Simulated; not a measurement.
# MoPt2: compression at zero temperature

An exercise on one series of results from a longer session: the logs are not shown, and one member is left open.

Method: DFT PBEsol, scalar-relativistic, plane waves, PAW.

2 further runs of the same task are left out: 2 set aside as unsound or not needed.

### The starting structure

Symmetry: Immm, No. 71, orthorhombic system. The conventional cell has a = 2.745 Å, b = 3.933 Å, c = 8.263 Å, α = 90.00°, β = 90.00°, γ = 90.00°. Mo (site symmetry mmm) has 2 Mo at 2.74 Å and 10 Pt at 2.75 to 2.78 Å in its first shell of neighbours. Pt (site symmetry mm2) has 7 Pt at 2.70 to 2.79 Å and 5 Mo at 2.75 to 2.78 Å in its first shell of neighbours.

Coordinates:

```xyz
3
Lattice="-1.3724 1.9665 4.1315 1.3724 -1.9665 4.1315 1.3724 1.9665 -4.1315" Properties=species:S:1:pos:R:3 pbc="T T T"
Mo    0.0000    0.0000    0.0000
Pt    0.0000    0.0000    2.7816
Pt    0.0000    0.0000    5.4814
```

It is the result of an earlier relaxation at this level (volume 14.87 Å³/atom; gap on the mesh: none (metal)).

Set-up of the first run:

The input, input.yaml:

```yaml
crystal:
  lattice:
    - [-1.3768696767, 1.972885329, 4.1449952757]
    - [1.3768696767, -1.972885329, 4.1449952757]
    - [1.3768696767, 1.972885329, -4.1449952757]
  atoms:
    - { symbol: Mo, position: [0.0, 0.0, 0.0] }
    - { symbol: Pt, position: [0.3366345824, 0.3366345824, 0.0] }
    - { symbol: Pt, position: [0.6633654176, 0.6633654176, 0.0] }
basis:
  ecutwfc: 420
kpoints:
  mp_grid: { grid: [18, 18, 18] }
hamiltonian:
  xc: pbesol
scf:
  occupations: { method: gaussian, width: 0.1 }
output:
  forces: true
  stress: true
  eigenvalues: true
relax:
  adjacent_minimum: "off"
  f_tol: 0.008
  max_steps: 50
  cell: { stress_tol: 0.08, p_target: -1.0 }
```

Run with:

```
> dft run input.yaml --threads 1 --pin off --max-ram 2560MiB --backend cpu --events-out ev --progress --plain --runs-dir out
```

Steps of the session up to this table: Relaxing at -1 GPa; Relaxing at 1 GPa; Target pressure 4 GPa; Relaxing at 12 GPa; Target pressure 25 GPa; 50 GPa; Relaxing at 90 GPa.

One of the session's tables, all rows but one given; the rest of the session is left out.

Lengths are those of the vectors of the cell that was run:

| P (GPa) | V (Å³/atom) | a (Å) | b (Å) | c (Å) | ΔH (eV/atom) |
| --- | --- | --- | --- | --- | --- |
| -1 | 14.92 | 4.782 | 4.782 | 4.782 | -0.093 |
| 0 | 14.87 | 4.777 | 4.777 | 4.777 | 0.000 |
| 1 | 14.82 | 4.772 | 4.772 | 4.772 | 0.093 |
| 4 | 14.68 | 4.757 | 4.757 | 4.757 | 0.369 |
| 12 | 14.34 | 4.720 | 4.720 | 4.720 | 1.093 |
| 25 | 13.87 | 4.668 | 4.668 | 4.668 | 2.237 |
| 50 | ? | ? | ? | ? | ? |
| 90 | 12.33 | 4.489 | 4.489 | 4.489 | 7.521 |

Q: Estimate the row for P (GPa) = 50 from the others.

Worked estimate for «V (Å³/atom)». A straight line through the neighbours (25, 13.87) and (90, 12.33) gives 13.87 + (12.33 − 13.87) × (50 − 25) / (90 − 25) = 13.28; a parabola fitted to 3 rows on both sides gives 13.12.

**Answer.** V (Å³/atom): 13.17; a (Å): 4.587; b (Å): 4.587; c (Å): 4.587; ΔH (eV/atom): 4.344. In «V (Å³/atom)» the line misses by +0.11 and the parabola by -0.05.

ΔH is E + PV over the energy at zero pressure; a, b and c are the vectors of the computed cell. 

Caveats from the session: Other structures may take over in this range; these runs cannot find them.

Cost: 7 of the runs behind this (inputs of 3 atoms) took 2.2 to 3.5 min of wall time each (median 2.4 min), on one thread of Intel Xeon Platinum 8488C (Sapphire Rapids). The hosts were shared, so the times are rough. The program was a development build.
